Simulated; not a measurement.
**ZrO2 with Sn replacing Zr: gradients before and after relaxing the atoms**

Start: a supercell of ZrO2 (fluorite type, Fm-3m) built from a COD entry (the entry's cell lengths or inner coordinates differ somewhat from later room-temperature determinations), with all atoms left at the host's positions.

```
CELL_PARAMETERS angstrom
0.00000 5.07000 5.07000
5.07000 0.00000 5.07000
5.07000 5.07000 0.00000
ATOMIC_POSITIONS crystal
Sn 0.00000 0.00000 0.00000
Zr 0.00000 0.00000 0.50000
Zr 0.00000 0.50000 0.00000
Zr 0.00000 0.50000 0.50000
Zr 0.50000 0.00000 0.00000
Zr 0.50000 0.00000 0.50000
Zr 0.50000 0.50000 0.00000
Zr 0.50000 0.50000 0.50000
O 0.12500 0.12500 0.12500
O 0.12500 0.12500 0.62500
O 0.12500 0.62500 0.12500
O 0.12500 0.62500 0.62500
O 0.62500 0.12500 0.12500
O 0.62500 0.12500 0.62500
O 0.62500 0.62500 0.12500
O 0.62500 0.62500 0.62500
O 0.37500 0.37500 0.37500
O 0.37500 0.37500 0.87500
O 0.37500 0.87500 0.37500
O 0.37500 0.87500 0.87500
O 0.87500 0.37500 0.37500
O 0.87500 0.37500 0.87500
O 0.87500 0.87500 0.37500
O 0.87500 0.87500 0.87500
```

Atom numbers follow the list; atoms alike are taken as one site, whose name carries the number of the first.

Method: Kohn–Sham DFT, PBE, plane waves and PAW, scalar-relativistic, 420 eV cutoff, Γ-centred 3×3×3 k-points, Fermi–Dirac smearing 0.01 eV.

The largest force at the start is 0.12 eV/Å. Relaxing the ions at fixed cell moves them by 0.007 Å at most (atom 11, O) and 0.005 Å rms. End positions:

```
CELL_PARAMETERS angstrom
0.00000 5.07000 5.07000
5.07000 0.00000 5.07000
5.07000 5.07000 0.00000
ATOMIC_POSITIONS crystal
Sn 0.00000 0.00000 0.00000
Zr 0.00000 0.00000 0.50000
Zr 0.00000 0.50000 0.00000
Zr 0.00000 0.50000 0.50000
Zr 0.50000 0.00000 0.00000
Zr 0.50000 0.00000 0.50000
Zr 0.50000 0.50000 0.00000
Zr 0.50000 0.50000 0.50000
O 0.12460 0.12460 0.12460
O 0.12460 0.12460 0.62621
O 0.12460 0.62621 0.12460
O 0.12406 0.62531 0.62531
O 0.62621 0.12460 0.12460
O 0.62531 0.12406 0.62531
O 0.62531 0.62531 0.12406
O 0.62531 0.62531 0.62531
O 0.37469 0.37469 0.37469
O 0.37469 0.37469 0.87594
O 0.37469 0.87594 0.37469
O 0.37379 0.87540 0.87540
O 0.87594 0.37469 0.37469
O 0.87540 0.37379 0.87540
O 0.87540 0.87540 0.37379
O 0.87540 0.87540 0.87540
```

```csv
site,atom,moved (Å),first shell before,first shell after,V_zz before (10²¹ V/m²),η before
Sn,1,0.000,8 O at 2.20 Å,8 O at 2.19 Å,0.00,–
Zr2,2,0.000,8 O at 2.20 Å,8 O at 2.19–2.20 Å,-1.20,0.13
O9,9,0.007,"1 Sn at 2.20 Å, 3 Zr at 2.20 Å","1 Sn at 2.19 Å, 3 Zr at 2.20 Å",2.71,0.00
O12,12,0.005,4 Zr at 2.20 Å,4 Zr at 2.19–2.20 Å,0.51,0.00
```

Task: What are V_zz and η after the relaxation?

Result: 

```json
{"site": "Sn", "atom": "1", "V_zz after": "0.00", "η after": "–", "change of V_zz": "0.00"}
{"site": "Zr2", "atom": "2", "V_zz after": "-1.18", "η after": "0.06", "change of V_zz": "+0.02"}
{"site": "O9", "atom": "9", "V_zz after": "2.62", "η after": "0.00", "change of V_zz": "-0.09"}
{"site": "O12", "atom": "12", "V_zz after": "0.59", "η after": "0.00", "change of V_zz": "+0.08"}
```

The largest change of V_zz is on O9, from 2.71 to 2.62. In per cent, |V_zz| changes by -2 on Zr, -3 to +15 on O (all sites that start above 0.5). Other sites without a gradient aren't listed.

The defect repeats with the cell of 24 atoms, so it feels its images: sites between two images don't show the values beside a lone defect, and zeros or small values of η there can come from the images' arrangement. This high-symmetry form of ZrO2 is unstable when cold, to shifts of the oxygen columns, towards the tetragonal form. The symmetry of the cell holds that distortion back, wholly or in part, and it would change the field gradients, the more the larger the distortion. Without spin–orbit coupling (the program notes it for Sn and Zr) the gradients can shift by some per cent, and by up to a factor of two, as the program warns. The cell keeps the host's lattice, where the PBE pressure is 7 GPa.
Before: The neighbours have not yet relaxed around the defect (largest force 0.12 eV/Å), so a real crystal will differ.
After: The relaxation keeps the site symmetry m-3m of the start, so the impurity can't leave its site; a start off the site could end lower.

Time and hardware: of two timed runs behind this (inputs of 24 atoms), the shorter took 17 s of wall time and the longer 23 s, on one thread of Intel Xeon Platinum 8488C (Sapphire Rapids). Launch command: `dft run input.yaml --threads 1 --pin off --max-ram 2560MiB --backend cpu --events-out ev --progress --plain --runs-dir out`. The machines were shared, so the times are rough. The program was a development build.
